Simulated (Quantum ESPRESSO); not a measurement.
# Hg (P6_3/mmc) in Quantum ESPRESSO: equation of state

How stiff is Hg in PBE, and what volume does it want? The cell is scaled to several volumes.

Program: Quantum ESPRESSO 7.5. These are calculated values, not measurements. Logs are shortened: lines on timing, memory, paths and dates and some standing lists are left out, and cuts for length are marked.

**1. The structure**

Symmetry: P6_3/mmc, No. 194, hexagonal system. The conventional cell has a = 3.462 Å, b = 3.462 Å, c = 5.488 Å, α = 90.00°, β = 90.00°, γ = 120.00°. Hg (site symmetry -6m2) has 12 Hg at 3.39 to 3.46 Å as nearest neighbours.

**2. Single point, PBE, 26.77 Å³/atom**

pw.in reads:

```
&CONTROL
  calculation = 'scf'
  prefix = 'pwscf'
  outdir = './tmp'
  pseudo_dir = './pseudo'
  tprnfor = .true.
  tstress = .true.
  disk_io = 'nowf'
/
&SYSTEM
  ibrav = 0
  nat = 2
  ntyp = 1
  ecutwfc = 60
  nbnd = 28
  occupations = 'smearing'
  smearing = 'fd'
  degauss = 0.00367493
/
&ELECTRONS
  conv_thr = 4d-10
  electron_maxstep = 120
  mixing_beta = 0.5
/
ATOMIC_SPECIES
Hg   200.5920 Hg_ONCV_PBE-1.0.oncvpsp.upf
CELL_PARAMETERS angstrom
   3.3911406328    0.0000000000    0.0000000000
  -1.6955703164    2.9368139358    0.0000000000
   0.0000000000    0.0000000000    5.3755260660
ATOMIC_POSITIONS crystal
Hg     0.3333333333    0.6666666667    0.2500000000
Hg     0.6666666667    0.3333333333    0.7500000000
K_POINTS automatic
9 9 5 0 0 0
```

Potentials or basis: SSSP 1.3 efficiency PBE.

Run with:

```
OMP_NUM_THREADS=1 pw.x -in pw.in > pw.out
```

pw.out:

```text
This program is part of the open-source Quantum ESPRESSO suite
     for quantum simulation of materials; please cite
[... 9 lines left out ...]
     --------------------
     sticks:   dense  smooth     PW     G-vecs:    dense   smooth      PW
     Sum         673     673    199                22671    22671    3681

     Using Slab Decomposition

     bravais-lattice index     =            0
     lattice parameter (alat)  =       6.4083  a.u.
     unit-cell volume          =     361.2766 (a.u.)^3
     number of atoms/cell      =            2
     number of atomic types    =            1
     number of electrons       =        40.00
     number of Kohn-Sham states=           28
     kinetic-energy cutoff     =      60.0000  Ry
     charge density cutoff     =     240.0000  Ry
     scf convergence threshold =      4.0E-10
     mixing beta               =       0.5000
     number of iterations used =            8  plain     mixing
     Exchange-correlation= PBE
                           (   1   4   3   4   0   0   0)

     celldm(1)=   6.408327  celldm(2)=   0.000000  celldm(3)=   0.000000
     celldm(4)=   0.000000  celldm(5)=   0.000000  celldm(6)=   0.000000

     crystal axes: (cart. coord. in units of alat)
               a(1) = (   1.000000   0.000000   0.000000 )
               a(2) = (  -0.500000   0.866025   0.000000 )
               a(3) = (   0.000000   0.000000   1.585168 )

     reciprocal axes: (cart. coord. in units 2 pi/alat)
               b(1) = (  1.000000  0.577350 -0.000000 )
               b(2) = (  0.000000  1.154701  0.000000 )
               b(3) = (  0.000000 -0.000000  0.630848 )

     PseudoPot. # 1 for Hg read from file:
     Hg_ONCV_PBE-1.0.oncvpsp.upf
     Pseudo is Norm-conserving, Zval = 20.0
     Generated using ONCVPSP code by D. R. Hamann
     Using radial grid of 1262 points,  8 beta functions with:
                l(1) =   0
                l(2) =   0
                l(3) =   1
                l(4) =   1
                l(5) =   2
                l(6) =   2
                l(7) =   3
                l(8) =   3

     atomic species   valence    mass     pseudopotential
     Hg               20.00   200.59200     Hg( 1.00)

     24 Sym. Ops., with inversion, found (12 have fractional translation)

   Cartesian axes

     site n.     atom                  positions (alat units)
         1        Hg     tau(   1) = (  -0.0000000   0.5773503   0.3962919  )
         2        Hg     tau(   2) = (   0.5000000   0.2886751   1.1888757  )

     number of k points=    36  Fermi-Dirac smearing, width (Ry)=  0.0037
                       cart. coord. in units 2pi/alat
        k(    1) = (   0.0000000   0.0000000   0.0000000), wk =   0.0049383
        k(    2) = (   0.0000000   0.0000000   0.1261696), wk =   0.0098765
        k(    3) = (   0.0000000   0.0000000   0.2523393), wk =   0.0098765
        k(    4) = (   0.0000000   0.1283001   0.0000000), wk =   0.0296296
        k(    5) = (   0.0000000   0.1283001   0.1261696), wk =   0.0592593
        k(    6) = (   0.0000000   0.1283001   0.2523393), wk =   0.0592593
[... 28 lines left out ...]
        k(   35) = (   0.3333333   0.5773503   0.1261696), wk =   0.0197531
        k(   36) = (   0.3333333   0.5773503   0.2523393), wk =   0.0197531

     Dense  grid:    22671 G-vectors     FFT dimensions: (  32,  32,  54)

     Initial potential from superposition of free atoms

     starting charge      39.9999, renormalised to      40.0000
     Starting wfcs are   20 randomized atomic wfcs +    8 random wfcs

     Self-consistent Calculation

     iteration #  1     ecut=    60.00 Ry     beta= 0.50
     Davidson diagonalization with overlap
     ethr =  1.00E-02,  avg # of iterations =  7.0

     Threshold (ethr) on eigenvalues was too large:
     Diagonalizing with lowered threshold

     Davidson diagonalization with overlap
     c_bands:  1 eigenvalues not converged
     ethr =  2.58E-05,  avg # of iterations =  7.2

     total energy              =    -620.27826032 Ry
     estimated scf accuracy    <       0.01035954 Ry

     iteration #  2     ecut=    60.00 Ry     beta= 0.50
     Davidson diagonalization with overlap
     ethr =  2.59E-05,  avg # of iterations =  2.1

     total energy              =    -620.28042608 Ry
     estimated scf accuracy    <       0.00069028 Ry

     iteration #  3     ecut=    60.00 Ry     beta= 0.50
     Davidson diagonalization with overlap
     ethr =  1.73E-06,  avg # of iterations =  2.2

     total energy              =    -620.28049248 Ry
     estimated scf accuracy    <       0.00014995 Ry

     iteration #  4     ecut=    60.00 Ry     beta= 0.50
     Davidson diagonalization with overlap
     ethr =  3.75E-07,  avg # of iterations =  2.0

     total energy              =    -620.28050394 Ry
     estimated scf accuracy    <       0.00001075 Ry

     iteration #  5     ecut=    60.00 Ry     beta= 0.50
     Davidson diagonalization with overlap
     ethr =  2.69E-08,  avg # of iterations =  2.8

     total energy              =    -620.28050343 Ry
     estimated scf accuracy    <       0.00001756 Ry

     iteration #  6     ecut=    60.00 Ry     beta= 0.50
     Davidson diagonalization with overlap
     ethr =  2.69E-08,  avg # of iterations =  2.0

     total energy              =    -620.28050828 Ry
     estimated scf accuracy    <       0.00000063 Ry

     iteration #  7     ecut=    60.00 Ry     beta= 0.50
     Davidson diagonalization with overlap
     ethr =  1.58E-09,  avg # of iterations =  2.0

     total energy              =    -620.28050843 Ry
     estimated scf accuracy    <          1.2E-09 Ry

     iteration #  8     ecut=    60.00 Ry     beta= 0.50
     Davidson diagonalization with overlap
     ethr =  3.11E-12,  avg # of iterations =  5.0

     total energy              =    -620.28050843 Ry
     estimated scf accuracy    <          5.2E-10 Ry

     iteration #  9     ecut=    60.00 Ry     beta= 0.50
     Davidson diagonalization with overlap
     ethr =  1.30E-12,  avg # of iterations =  1.0

     total energy              =    -620.28050843 Ry
     estimated scf accuracy    <          4.5E-10 Ry

     iteration # 10     ecut=    60.00 Ry     beta= 0.50
     Davidson diagonalization with overlap
     ethr =  1.13E-12,  avg # of iterations =  2.0

     End of self-consistent calculation

          k = 0.0000 0.0000 0.0000 (  2827 PWs)   bands (ev):

  -102.1492-102.1486 -50.4849 -50.4686 -50.4686 -50.4645 -50.4645 -50.4630
     4.4342   5.1840   5.9407   5.9407   5.9424   6.0528   6.0528   6.1494
     6.1494   6.7324   6.7324  10.9530  11.5603  23.5481  23.5481  24.6845
    25.8727  25.8727  25.9082  26.4642

          k = 0.0000 0.0000 0.1262 (  2809 PWs)   bands (ev):

  -102.1492-102.1487 -50.4828 -50.4682 -50.4682 -50.4651 -50.4649 -50.4649
     4.6757   5.2292   5.8867   5.8867   5.9168   6.0085   6.0085   6.2710
     6.2710   6.7121   6.7121   8.9043  14.0698  23.7178  23.7178  24.2897
    24.8028  25.6013  25.6013  25.6190

          k = 0.0000 0.0000 0.2523 (  2815 PWs)   bands (ev):

  -102.1490-102.1488 -50.4773 -50.4706 -50.4672 -50.4672 -50.4659 -50.4659
     5.2208   5.3254   5.8656   5.8656   5.9206   5.9206   6.0391   6.4681
     6.4681   6.6285   6.6285   7.0999  17.2651  20.7925  24.2118  24.2118
    24.7403  24.9308  24.9308  25.0854

          k = 0.0000 0.1283 0.0000 (  2829 PWs)   bands (ev):

  -102.1492-102.1486 -50.4842 -50.4700 -50.4691 -50.4661 -50.4648 -50.4634
     4.6709   5.2870   5.8407   6.0254   6.0280   6.0754   6.0860   6.1044
     6.1321   6.6026   6.7524  11.0525  11.9753  21.1673  22.4636  23.9835
    25.9742  26.5685  26.6437  26.7190

          k = 0.0000 0.1283 0.1262 (  2813 PWs)   bands (ev):

  -102.1491-102.1487 -50.4823 -50.4695 -50.4687 -50.4672 -50.4652 -50.4646
     4.9016   5.3381   5.8359   5.9310   5.9498   5.9823   6.0858   6.2559
     6.2768   6.5686   6.7256   9.1863  14.3033  21.3866  22.7046  23.7756
    24.5957  24.8081  25.7968  25.8224

          k = 0.0000 0.1283 0.2523 (  2824 PWs)   bands (ev):

  -102.1490-102.1488 -50.4774 -50.4715 -50.4682 -50.4676 -50.4665 -50.4663
     5.4123   5.4609   5.8061   5.8664   5.9331   5.9781   5.9950   6.3758
     6.4596   6.6221   6.6293   7.4841  17.4268  20.8569  22.0420  23.0812
    23.4099  24.5074  24.5074  24.9914

          k = 0.0000 0.2566 0.0000 (  2830 PWs)   bands (ev):

  -102.1491-102.1486 -50.4822 -50.4737 -50.4704 -50.4700 -50.4656 -50.4647
     5.2138   5.4148   5.8835   5.8855   6.0029   6.0388   6.2573   6.3420
     6.3577   6.3846   6.7906  11.3979  13.0590  17.8251  20.8825  22.0861
    24.0740  24.3350  25.9758  26.0483

          k = 0.0000 0.2566 0.1262 (  2832 PWs)   bands (ev):

  -102.1490-102.1486 -50.4811 -50.4727 -50.4713 -50.4699 -50.4661 -50.4654
     5.3125   5.4725   5.8386   5.9098   6.0148   6.0547   6.2914   6.3277
     6.3344   6.4955   6.7513   9.8946  14.9247  18.1541  21.0192  21.1870
    23.9227  24.6949  24.9729  25.3988

          k = 0.0000 0.2566 0.2523 (  2832 PWs)   bands (ev):

  -102.1489-102.1487 -50.4784 -50.4747 -50.4702 -50.4687 -50.4674 -50.4673
     5.4822   5.6328   5.7011   5.8450   6.0744   6.1510   6.1827   6.2654
     6.4778   6.6380   7.0595   8.2304  17.4664  19.3061  19.3978  21.8221
    22.0619  23.3969  24.1743  24.6642

          k = 0.0000 0.3849 0.0000 (  2834 PWs)   bands (ev):

  -102.1489-102.1486 -50.4794 -50.4778 -50.4745 -50.4718 -50.4667 -50.4665
     5.3275   5.4232   5.6285   5.9016   6.1006   6.2449   6.3099   6.5297
     6.6031   6.8208   7.3186  12.0003  14.5410  14.8870  19.0501  19.6068
    21.6077  23.8927  24.6966  25.0110
[... 136 lines left out ...]
  -102.1487-102.1486 -50.4807 -50.4794 -50.4729 -50.4718 -50.4690 -50.4673
     5.4810   5.4819   5.7857   5.9312   6.0228   6.1526   6.2022   6.3602
     6.7381   6.8286   8.9836  10.1472  15.1530  16.0324  17.6107  18.2574
    20.5111  22.9570  26.4570  27.2606

          k = 0.2222 0.5132 0.0000 (  2856 PWs)   bands (ev):

  -102.1487-102.1486 -50.4793 -50.4767 -50.4752 -50.4745 -50.4705 -50.4702
     5.4249   5.5525   5.6595   5.8852   6.0954   6.1387   6.2749   6.6089
     6.7804   6.7806   9.6888  11.5794  14.2971  15.8929  16.9264  17.7611
    19.6498  20.0017  22.2711  28.0292

          k = 0.2222 0.5132 0.1262 (  2843 PWs)   bands (ev):

  -102.1487-102.1486 -50.4802 -50.4785 -50.4757 -50.4723 -50.4710 -50.4686
     5.4191   5.5773   5.6846   5.8256   5.9825   6.2694   6.3382   6.6094
     6.6555   6.8108   9.9140  11.7482  13.8406  15.1162  16.4278  18.5254
    19.3408  21.2887  23.5326  28.1356

          k = 0.2222 0.5132 0.2523 (  2842 PWs)   bands (ev):

  -102.1487-102.1486 -50.4814 -50.4806 -50.4749 -50.4732 -50.4687 -50.4676
     5.4224   5.5222   5.7603   5.8415   5.9912   6.2802   6.3634   6.4011
     6.7274   6.8180  10.5884  11.5445  13.3862  14.3566  16.2586  17.3452
    21.6577  22.9846  25.5795  27.0281

          k = 0.3333 0.5774 0.0000 (  2844 PWs)   bands (ev):

  -102.1486-102.1486 -50.4789 -50.4757 -50.4757 -50.4726 -50.4726 -50.4725
     5.3913   5.7224   5.7224   5.9770   5.9770   5.9948   6.3578   6.6761
     6.6761   6.7656  10.9393  10.9393  13.4138  17.2919  17.2919  17.9324
    18.4226  18.4226  21.6080  30.9003

          k = 0.3333 0.5774 0.1262 (  2865 PWs)   bands (ev):

  -102.1486-102.1486 -50.4783 -50.4782 -50.4782 -50.4731 -50.4701 -50.4701
     5.4872   5.6285   5.6285   6.0101   6.0499   6.0499   6.3338   6.6190
     6.7012   6.7012  11.1610  11.1610  13.7424  15.6545  15.6545  17.1638
    20.4128  20.4128  22.6427  30.0766

          k = 0.3333 0.5774 0.2523 (  2859 PWs)   bands (ev):

  -102.1486-102.1486 -50.4803 -50.4803 -50.4767 -50.4747 -50.4680 -50.4680
     5.5260   5.5260   5.7444   5.9938   6.1201   6.1201   6.2838   6.3372
     6.7391   6.7391  11.6846  11.6846  14.1813  14.1813  14.6193  15.8380
    22.7743  22.7743  24.7754  27.3665

     the Fermi energy is    12.1355 ev

!    total energy              =    -620.28050843 Ry
     estimated scf accuracy    <          5.3E-11 Ry
     smearing contrib. (-TS)   =      -0.00027555 Ry
     internal energy E=F+TS    =    -620.28023288 Ry

     The total energy is F=E-TS. E is the sum of the following terms:
     one-electron contribution =    -322.25508327 Ry
     hartree contribution      =     165.52974686 Ry
     xc contribution           =     -54.87372049 Ry
     ewald contribution        =    -408.68117597 Ry

     convergence has been achieved in  10 iterations

     Forces acting on atoms (cartesian axes, Ry/au):

     atom    1 type  1   force =     0.00000000    0.00000000    0.00000000
     atom    2 type  1   force =     0.00000000    0.00000000    0.00000000

     Total force =     0.000000     Total SCF correction =     0.000000

     Computing stress (Cartesian axis) and pressure

          total   stress  (Ry/bohr**3)                   (kbar)     P=       14.66
   0.00008565   0.00000000   0.00000000           12.60        0.00        0.00
   0.00000000   0.00008565  -0.00000000            0.00       12.60       -0.00
   0.00000000   0.00000000   0.00012763            0.00        0.00       18.77

=------------------------------------------------------------------------------=
   JOB DONE.
=------------------------------------------------------------------------------=
```

Wall time 46 s (1 thread of Arm Neoverse V1, shared host); peak memory 0.1 GiB.

Results:

```
Free energy            : -8439.3462 eV
Pressure               : 1.5 GPa
Band gap on the k mesh : none (metal or under the smearing width)
```

**3. Single point, PBE, 27.34 Å³/atom**

Changes to pw.in since step 2:

```diff
@@ -27,5 +27,5 @@
 CELL_PARAMETERS angstrom
-   3.3911406328    0.0000000000    0.0000000000
-  -1.6955703164    2.9368139358    0.0000000000
-   0.0000000000    0.0000000000    5.3755260660
+   3.4150226917    0.0000000000    0.0000000000
+  -1.7075113459    2.9574964055    0.0000000000
+   0.0000000000    0.0000000000    5.4133831306
 ATOMIC_POSITIONS crystal
```

Potentials or basis: SSSP 1.3 efficiency PBE.

Run with:

```
OMP_NUM_THREADS=1 pw.x -in pw.in > pw.out
```

Wall time 39 s (1 thread of Arm Neoverse V1, shared host); peak memory 0.11 GiB.

It converged, with:

| Quantity | Value |
| --- | --- |
| Free energy | -8439.3562 eV |
| Pressure | 1.2 GPa |
| Band gap on the k mesh | none (metal or under the smearing width) |

**4. Single point, PBE, 27.91 Å³/atom**

Changes to pw.in since step 3:

```diff
@@ -27,5 +27,5 @@
 CELL_PARAMETERS angstrom
-   3.4150226917    0.0000000000    0.0000000000
-  -1.7075113459    2.9574964055    0.0000000000
-   0.0000000000    0.0000000000    5.4133831306
+   3.4385753166    0.0000000000    0.0000000000
+  -1.7192876583    2.9778935770    0.0000000000
+   0.0000000000    0.0000000000    5.4507179872
 ATOMIC_POSITIONS crystal
```

Run with:

```
OMP_NUM_THREADS=1 pw.x -in pw.in > pw.out
```

Wall time 55 s (1 thread of Arm Neoverse V1, shared host); peak memory 0.11 GiB.

The run converged. Its results:

* Free energy: -8439.3643 eV
* Pressure: 0.9 GPa
* Band gap on the k mesh: none (metal or under the smearing width)

**5. Single point, PBE, 28.48 Å³/atom**

Changes to pw.in since step 4:

```diff
@@ -27,5 +27,5 @@
 CELL_PARAMETERS angstrom
-   3.4385753166    0.0000000000    0.0000000000
-  -1.7192876583    2.9778935770    0.0000000000
-   0.0000000000    0.0000000000    5.4507179872
+   3.4618096384    0.0000000000    0.0000000000
+  -1.7309048192    2.9980150899    0.0000000000
+   0.0000000000    0.0000000000    5.4875482800
 ATOMIC_POSITIONS crystal
```

Run with:

```
OMP_NUM_THREADS=1 pw.x -in pw.in > pw.out
```

Wall time 55 s (1 thread of Arm Neoverse V1, shared host); peak memory 0.11 GiB.

It converged, with:

| Quantity | Value |
| --- | --- |
| Free energy | -8439.3710 eV |
| Pressure | 0.8 GPa |
| Band gap on the k mesh | none (metal or under the smearing width) |

**6. Single point, PBE, 29.05 Å³/atom**

Changes to pw.in since step 5:

```diff
@@ -27,5 +27,5 @@
 CELL_PARAMETERS angstrom
-   3.4618096384    0.0000000000    0.0000000000
-  -1.7309048192    2.9980150899    0.0000000000
-   0.0000000000    0.0000000000    5.4875482800
+   3.4847361982    0.0000000000    0.0000000000
+  -1.7423680991    3.0178700731    0.0000000000
+   0.0000000000    0.0000000000    5.5238907185
 ATOMIC_POSITIONS crystal
```

Potentials or basis: SSSP 1.3 efficiency PBE.

Run with:

```
OMP_NUM_THREADS=1 pw.x -in pw.in > pw.out
```

Wall time 56 s (1 thread of Arm Neoverse V1, shared host); peak memory 0.11 GiB.

Results (log left out):

```
Free energy            : -8439.3762 eV
Pressure               : 0.6 GPa
Band gap on the k mesh : none (metal or under the smearing width)
```

**7. Single point, PBE, 29.62 Å³/atom**

Changes to pw.in since step 6:

```diff
@@ -27,5 +27,5 @@
 CELL_PARAMETERS angstrom
-   3.4847361982    0.0000000000    0.0000000000
-  -1.7423680991    3.0178700731    0.0000000000
-   0.0000000000    0.0000000000    5.5238907185
+   3.5073649894    0.0000000000    0.0000000000
+  -1.7536824947    3.0374671811    0.0000000000
+   0.0000000000    0.0000000000    5.5597611438
 ATOMIC_POSITIONS crystal
```

Run with:

```
OMP_NUM_THREADS=1 pw.x -in pw.in > pw.out
```

Wall time 56 s (1 thread of Arm Neoverse V1, shared host); peak memory 0.11 GiB.

The run converged. Its results:

```yaml
Free_energy: -8439.3799 eV
Pressure: 0.3 GPa
Band_gap_on_the_k_mesh: none (metal or under the smearing width)
```

**8. Single point, PBE, 30.19 Å³/atom**

Changes to pw.in since step 7:

```diff
@@ -27,5 +27,5 @@
 CELL_PARAMETERS angstrom
-   3.5073649894    0.0000000000    0.0000000000
-  -1.7536824947    3.0374671811    0.0000000000
-   0.0000000000    0.0000000000    5.5597611438
+   3.5297054961    0.0000000000    0.0000000000
+  -1.7648527480    3.0568146275    0.0000000000
+   0.0000000000    0.0000000000    5.5951745899
 ATOMIC_POSITIONS crystal
```

Run with:

```
OMP_NUM_THREADS=1 pw.x -in pw.in > pw.out
```

Run time: 56 s. Hardware: 1 thread of Arm Neoverse V1, shared host; peak memory 0.12 GiB.

The run converged. Its results:

```
Free energy            : -8439.3821 eV
Pressure               : 0.1 GPa
Band gap on the k mesh : none (metal or under the smearing width)
```

**9. Equation of state, PBE**

Potentials or basis: SSSP 1.3 efficiency PBE.

No new run: the results of the series are fitted here.

Results:

```
Equilibrium volume                        : 30.89 Å³/atom (rough: see the caveat)
Bulk modulus at fixed shape and positions : 9.7 GPa (rough)
```

Energy against volume, from the lowest point:
```csv
volume (Å³/atom),energy (meV/atom)
26.768,17.95
27.337,12.96
27.907,8.91
28.476,5.59
29.046,2.96
29.615,1.11
30.185,0.00
```

Caveat: the fit is doubtful: noisy points or a state that changes with volume; the minimum lies near or beyond the end of the volumes run; the cell was scaled at fixed shape and fractional positions, which overstates the stiffness of a crystal with free parameters, most of all of layers and chains.
